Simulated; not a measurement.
# NdSe2 (P4/nmm): reference runs, part 2 of 2

### Step 3. Single point, PBE, collinear spin, ferromagnetic start (atoms moved at random, drawn with an rms of 0.05 Å)

Input file input.yaml:

```yaml
crystal:
  lattice:
    - [4.1566671, 0.0, 0.0]
    - [0.0, 4.1566671, 0.0]
    - [0.0, 0.0, 8.59263766]
  atoms:
    - { symbol: Nd, position: [0.500242, 0.001445, 0.279263], spin: 3.0 }
    - { symbol: Nd, position: [-0.000517, 0.504236, 0.723777], spin: 3.0 }
    - { symbol: Se, position: [0.48542, 0.000564, 0.632812] }
    - { symbol: Se, position: [-0.008806, 0.508785, 0.367562] }
    - { symbol: Se, position: [0.506563, 0.511022, 0.002968] }
    - { symbol: Se, position: [0.002675, -0.005523, 0.00206] }
hamiltonian:
  xc: pbe
  pseudopotentials: { kind: paw }
magnetization:
  spin_polarized: true
kpoints:
  mp_grid: { grid: [7, 7, 3] }
scf:
  occupations: { method: fermi_dirac, width: 0.05 }
output:
  forces: true
  stress: true
  eigenvalues: true
```

Potentials or basis: built-in PAW.

Run with:

```console
$ dft run input.yaml --threads 2 --pin off --max-ram 5120MiB --backend cpu --events-out ev --progress --plain --runs-dir out
```

Output:

```text
Warning: where this run starts from atoms, the 4f shell of Nd (site 0, from 0) starts with a moment of 3.13 μB, by Hund's first rule and in the place of the 3.00 μB that the deck gives it, the electrons of either spin spread evenly over its orbitals. The first iterations hold it so, then one of them chooses the order of the orbitals in the run's own bands; that SCF has its whole band count from the start. From atoms the spins of two such shells start parallel, and a state with them opposed can lie lower; the other sense is tried behind the close alone, where the run goes by scf.lower_state_search: standard or full and nothing bars that. To start from spheres of the given moment, with no order chosen, type scf.initial_density.shell_occupations: []
Warning: where this run starts from atoms, the 4f shell of Nd (site 1, from 0) starts with a moment of 3.13 μB, by Hund's first rule and in the place of the 3.00 μB that the deck gives it, the electrons of either spin spread evenly over its orbitals. The first iterations hold it so, then one of them chooses the order of the orbitals in the run's own bands; that SCF has its whole band count from the start. From atoms the spins of two such shells start parallel, and a state with them opposed can lie lower; the other sense is tried behind the close alone, where the run goes by scf.lower_state_search: standard or full and nothing bars that. To start from spheres of the given moment, with no order chosen, type scf.initial_density.shell_occupations: []
Warning: RAYON_NUM_THREADS=2 ignored (pool sized by the plan → 2); use --threads N
band count auto-derived: 62 (N_el = 92.0; filled up to band 46; 59 by the electrons, moments and atoms)
Engine: dft, x86_64-unknown-linux-gnu
Pseudopotentials: kind: paw
Pseudopotential: Nd, paw, valence charge 14, recommended cutoff 420 eV (normal), Nd.paw
Pseudopotential: Se, paw, valence charge 16, recommended cutoff 420 eV (normal), Se.paw
Functional definition: PBE
  parameter kappa = 0.804
  parameter beta = 0.06672455060314922
  exchange = pbe_x(kappa = kappa, mu = beta*pi^2/3)
  correlation = pbe_c(beta = beta)
Crystal: 6 atoms, lattice volume = 148.463 Å³
Basis set: ecut = 420 eV, 2845 PW (Γ), exchange–correlation on 60×60×120 points (8 copies of the dense FFT grid, shifted against one another)
Bands: 62, of which v1, the nominal top of the filled ones, is band 46 counted from 1 (45 counted from 0)
Symmetry: 1 space group operations
Space group: P1 (ITA 1), of the structure as read, at distance tolerance 5.3e-5 Å
Magnetic group: BNS 1.1 (UNI 1), of the structure as read, at distance tolerance 5.3e-5 Å
k-points: 74 of 147 (time reversal used)
Non-local potential: Nd, projectors of the file, l = 0: 3, l = 1: 2, l = 2: 2, l = 3: 3
Non-local potential: Se, projectors of the file, l = 0: 2, l = 1: 2, l = 2: 3, l = 3: 1
PAW form: soft (Blöchl's): semilocal exchange-correlation on the pseudo side does not see the compensation charge
PAW one-centre angular grid: Nd, 590 points (default); XC on 64 Gauss nodes
PAW one-centre angular grid: Se, 590 points (default); XC on 64 Gauss nodes
Initial density: superposition of atomic densities (chi_scale 0.1, normalization cell, long waves kept (reshape's long-wave potential 0.27 eV rms))
Initial wavefunctions: pseudopotential atomic-orbital guess
Functional: x = pbe(κ = 0.804, μ = 0.2195149727645171), c = pbe(β = 0.06672455060314922)
SCF iter   1: F=—  HF=-36591.165219 eV  |F-HF|=—  |Δ(HF+E_count)|=         —  Δρ=8.07e-2 (↑8.07e-2 ↓5.22e-2)  dr2=6.13e1  dr2_m=3.08e0  M=7.186 μB ∫|m|=7.615 μB  β_m=0.30  ethr=3.10e-3  ⟨swp⟩=5.9  Hψ=30019  notcnv=0  defer=216
[... 40 lines left out ...]
SCF 1 converged in 32 iterations: F = -36547.907014 eV  dr2 = 2.99e-8
SCF converged after 32 iterations
Magnetization: 6.2170 μB (49.1085 up, 42.8915 down)
Absolute magnetization: 6.7353 μB (∫|ρ↑−ρ↓|, with the PAW one-centre terms)
Spin contamination: 0.1044 ħ² per cell (⟨S²⟩ above its minimum at these occupations)
Per-site moments (μB) at R_I (Å): [(3.1419277399190144, 1.2329399449847052), (3.151218369812468, 1.233858577444905), (-0.08333065250891147, 1.233858577444905), (-0.0843956506491472, 1.2329399449847052), (-0.029840843879558224, 1.1877531468550184), (-0.029826914265604323, 1.1877531468550184)]
Free energy (F): -36547.907014 eV
Harris-Foulkes:  -36547.907014 eV  (|F-HF|=1.80e-8)
Internal energy: -36547.866375 eV  (E = F + TS)
E sigma→0 (E₀):  -36547.886695 eV
Entropy (-TS):   -0.040639 eV (-6.773 meV/atom)
Fermi energy:    11.277704 eV
--- Per-component energies (eV) ---
  E_band       = -1385.290796
  E_kinetic    = 1190.749915
  E_local      = -10522.784325  (includes V_loc(G=0)·N_el)
  E_nonlocal   = -2283.039476
  E_hartree    = 5144.187220
  E_xc         = -867.218988
  E_vxc        = -879.557770  (∫ρ·V_xc dr)
  E_paw        = -19253.403339  (= ΣΔE_a)
  E_vpaw       = 820.969177  (= ΣTr[D̂ρ^β])
  E_aug_tail   = -0.002383  (compensation charges beyond the density's cutoff)
  E_ewald      = -9956.354999
  E_smearing   = -0.040639  (= −TS)
  E_closure    = 0.000000  (closes the sum)
  Σ components = -36547.907014   (vs F -36547.907014, Δ=0.00e0)
--- Forces (eV/Å), atoms counted from 1 ---
  atom   1  Nd    -0.11289783     0.12696580     0.11711241
  atom   2  Nd    -0.14595952    -0.07546317    -0.13474439
  atom   3  Se     0.21682541     0.08365108     0.14676655
  atom   4  Se     0.12161573    -0.13908710    -0.03214815
  atom   5  Se    -0.10626069    -0.30318702    -0.07955932
  atom   6  Se     0.02668238     0.30711742    -0.01739396
  max |Σ_I F_I| component: 3.31e-5 eV/Å
--- Stress (GPa, compression-positive) ---
       -0.589459      -0.007130      -0.036645
       -0.007103      -0.588729       0.029743
       -0.036545       0.028926       0.168816
  P = ⅓ Tr σ = -0.3365 GPa (-3.365 kbar)
--- Band table (eV; the first three rows and the last of 148) ---
  k-point 0 ↑: bands = ["-36.8194", "-36.8140", "-36.8056", "-36.7950", "-36.7012", "-36.6999", "-36.6972", "-36.6960", "-36.6635", "-36.6548", "-35.5876", "-35.5824", "-35.5818", "-35.5764", "-35.5706", "-35.5703", "-35.5690", "-35.5648", "-35.5646", "-35.5633", "-26.0346", "-26.0179", "-7.4590", "-7.2384", "-7.1581", "-7.1573", "-7.1337", "-7.1324", "-3.1566", "-1.1198", "-0.7793", "0.1575", "6.7613", "6.9557", "6.9753", "7.9964", "9.0723", "9.0886", "9.1964", "10.0335", "10.0438", "10.5889", "10.6147", "10.6649", "10.6746", "10.7590", "10.8173", "10.8184", "11.3122", "11.4498", "11.5331", "11.5385", "11.5925", "11.7856", "11.9135", "11.9627", "11.9724", "12.4473", "12.5172", "13.5689", "14.0084", "14.1536"]
  k-point 1 ↑: bands = ["-36.8194", "-36.8140", "-36.8056", "-36.7950", "-36.7012", "-36.6999", "-36.6972", "-36.6960", "-36.6635", "-36.6548", "-35.5876", "-35.5824", "-35.5818", "-35.5764", "-35.5706", "-35.5703", "-35.5690", "-35.5648", "-35.5646", "-35.5633", "-26.0346", "-26.0180", "-7.4077", "-7.2976", "-7.1559", "-7.1549", "-7.1360", "-7.1345", "-3.0980", "-1.2456", "-0.7279", "0.1576", "6.8234", "6.9594", "6.9786", "8.3573", "9.0311", "9.0704", "9.1845", "9.9510", "10.0659", "10.0753", "10.5928", "10.6106", "10.6905", "10.6933", "10.7807", "10.7811", "11.3238", "11.5102", "11.5192", "11.5517", "11.5702", "11.7861", "11.9330", "11.9652", "12.0815", "12.5256", "12.5827", "13.6703", "14.0409", "14.2149"]
  k-point 2 ↑: bands = ["-36.8182", "-36.8135", "-36.8060", "-36.7962", "-36.7010", "-36.6997", "-36.6973", "-36.6962", "-36.6631", "-36.6552", "-35.5876", "-35.5823", "-35.5818", "-35.5764", "-35.5706", "-35.5703", "-35.5689", "-35.5648", "-35.5647", "-35.5633", "-26.0327", "-26.0161", "-7.4369", "-7.2420", "-7.2147", "-7.1972", "-7.1501", "-7.1270", "-3.0246", "-1.0385", "-0.7047", "-0.0779", "6.7012", "7.1091", "7.1726", "8.0926", "8.8717", "8.9725", "9.0185", "9.7439", "9.7878", "10.5907", "10.6092", "10.6255", "10.6428", "10.6470", "10.7915", "10.7964", "11.2845", "11.4112", "11.5255", "11.6119", "11.6318", "11.7553", "11.8099", "11.9660", "12.0319", "12.0515", "12.3173", "13.6558", "13.7630", "14.2175"]
  k-point 73 ↓: bands = ["-36.8138", "-36.8128", "-36.8118", "-36.8079", "-36.7066", "-36.7051", "-36.7036", "-36.7031", "-36.6671", "-36.6653", "-35.5988", "-35.5934", "-35.5930", "-35.5875", "-35.5842", "-35.5838", "-35.5831", "-35.5786", "-35.5784", "-35.5777", "-24.5998", "-24.5884", "-6.4531", "-6.4471", "-6.2392", "-6.2115", "-6.0956", "-6.0843", "-2.0059", "-1.4018", "-0.6645", "-0.5714", "6.7894", "7.2346", "7.6093", "7.7238", "8.2976", "8.5516", "8.9228", "9.2276", "9.5383", "9.9342", "10.2662", "11.3141", "12.8909", "12.9235", "12.9483", "12.9619", "12.9921", "13.0038", "13.0258", "13.0927", "13.4900", "13.5319", "13.6317", "13.6498", "13.6853", "13.7182", "14.4459", "14.6796", "15.1178", "15.2097"]
```

Wall time 4.4 min (2 threads of AMD EPYC 7B13 (Zen 3), shared host); peak memory 1.6 GiB.

Results:

| Item | Value |
| --- | --- |
| Free energy | -36547.9070 eV |
| Pressure | -0.3 GPa |
| Band gap on the k mesh | none (metal or under the smearing width) |
| Net moment | 6.22 μB per cell |
| Absolute moment | 6.74 μB per cell |
| Site moments | Nd +3.14, +3.15; Se -0.08, -0.03 μB |

Caveat: the magnetic or orbital state may not be the lowest; spin-orbit coupling is left out, which moves the levels of the heavy elements; without U or exact exchange the f levels are misplaced, which can close gaps and shift moments and volumes.
